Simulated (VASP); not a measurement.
Crystal: In2Ni3S2.

```
In Ni S
1.0
     2.65925    1.53532    4.46781
    -2.65925    1.53532    4.46781
     0.00000   -3.07064    4.46781
In Ni S
2 3 2
Cartesian
  0.0000 0.0000 6.7017
  0.0000 0.0000 0.0000
  1.3296 0.7677 2.2339
  -1.3296 0.7677 2.2339
  0.0000 -1.5353 2.2339
  0.0000 0.0000 9.6702
  0.0000 0.0000 3.7333
```

The cell is a database's computed one.

Program: VASP 6.6.1. Alike in all runs: task band structure; cell as given; k mesh 8 × 8 × 8; cutoff (eV) 520; smearing methfessel-paxton 0.1 eV.

Task: Order these runs on this cell by their pressure, lowest first.
A. level PBEsol; potentials or basis VASP PAW PBE potentials, release 64 (In_d, Ni, S); spin SOC, no magnetisation
B. level r2SCAN; potentials or basis VASP PAW PBE potentials, release 64 (In_d, Ni, S); spin off
C. level LDA; potentials or basis VASP PAW LDA potentials, release 64 (In_d, Ni, S); spin off

Result: C (-3.9 GPa), A (0.0 GPa), B (2.6 GPa).

Caveats: the PAW data sets were made with another functional, which shifts forces and pressure a little (some runs).

Wall-clock times with 7 atoms in the input: LDA band structure, 4.5 min; r2SCAN band structure, 9.9 min; PBEsol band structure with spin-orbit coupling, 21 min. They ran on 4 MPI ranks of Intel Xeon Platinum 8488C (Sapphire Rapids). Each time covers all that its run computed. The hosts were shared with other jobs, which can slow a run.
